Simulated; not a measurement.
**MnAu: the effect of Hubbard term**

MnAu:

```xyz
2
Lattice="3.1887 0.0000 0.0000 0.0000 3.1887 0.0000 0.0000 0.0000 3.3099" Properties=species:S:1:pos:R:3 pbc="T T T"
Au    0.0000    0.0000    0.0000
Mn    1.5944    1.5944    1.6549
```

The cell comes from a database or a generator and needn't be the stable form of this composition.

Alike in all runs:

* Program: an electronic-structure code
* Task: density of states
* Functional: PBEsol
* Potentials or basis: all-electron LAPW, scalar-relativistic
* Cutoff: 248 eV (chosen from the basis error)
* Basis error allowed: 0.001 eV/atom
* k mesh: 8 × 8 × 8
* Occupations: fermi-dirac, width 0.05 eV
* Spin: collinear spin, ferromagnetic start
* Starting moments: [0.0, 4.0] μB

Q: One run gave: pressure 8.4 GPa; moment 4.79 μB. Which Hubbard term did it use?
A. Au d U = 2 eV, Mn d U = 2 eV
B. Au d U = 6 eV, Mn d U = 6 eV
C. none
D. Au d U = 4 eV, Mn d U = 4 eV
E. Au d U = 8 eV, Mn d U = 8 eV

A: B.

```csv
Hubbard term,pressure (GPa),moment (μB)
none,-7.8,4.11
"Au d U = 2 eV, Mn d U = 2 eV",-1.6,4.44
"Au d U = 4 eV, Mn d U = 4 eV",4.1,4.68
"Au d U = 6 eV, Mn d U = 6 eV",8.4,4.79
"Au d U = 8 eV, Mn d U = 8 eV",12.1,4.88
```

Caveats: the magnetic state may not be the lowest (some runs); U is the effective U less J, on atomic orbitals that reach past the spheres (some runs); the U is typed as a test and isn't derived for this compound (some runs).

Run times: 5 timed runs behind this (inputs of 2 atoms) took 31 to 45 s of wall time each (median 41 s), on 2 threads of Arm Neoverse V2. Launch command: `dft run input.yaml --threads 2 --pin off --max-ram 6144MiB --backend cpu --events-out ev --progress --plain --runs-dir out`. The hosts were shared with other jobs. The program was a development build.
